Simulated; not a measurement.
## Two states of MgCrF6

```
Cr F Mg
1.0
     2.53422    1.46314    4.36159
    -2.53422    1.46314    4.36159
     0.00000   -2.92627    4.36159
Cr F Mg
1 6 1
Direct
  0.00000 0.00000 0.00000
  0.24500 0.65500 0.86000
  0.86000 0.24500 0.65500
  0.65500 0.86000 0.24500
  0.75500 0.34500 0.14000
  0.14000 0.75500 0.34500
  0.34500 0.14000 0.75500
  0.50000 0.50000 0.50000
```

Single point with r2SCAN, with U = 5.18 eV and J = 0.55 eV on Cr d (atomic projectors). Cutoff 500 eV, PAW datasets, 4×4×4 Γ-centred k mesh, fermi-dirac filling (width 0.1 eV).

State A: no moments (no spin polarisation). State B: Cr1 up (collinear spin).

Problem. Compare the two self-consistent states.

Solution. State B is lower by 320.7 meV an atom at zero smearing; in free energy at this smearing B lies -318.4 meV an atom from A.

```
state  free energy (meV/atom)  largest moment in a small sphere (μB)  net moment (μB/cell)  gap on mesh (eV)  pressure (GPa)  largest force (eV/Å)
    A                   318.4                                   0.00                  0.00              0.66            -0.4                  0.97
    B                     0.0                                   1.74                  2.00              1.32             0.5                  0.43
```

Origin: a database entry at a rescaled volume. Caveats: the state breaks the symmetry of the cell.

Timing: of two timed runs behind this (inputs of 8 atoms), the shorter took 76 s of wall time and the longer 80 s, on one thread of Intel Xeon 6975P-C (Granite Rapids). Launch command: `dft run input.yaml --threads 1 --pin off --max-ram 2560MiB --backend cpu --events-out ev --progress --plain --runs-dir out`. The hosts were shared, so the times are rough. The program was a development build.
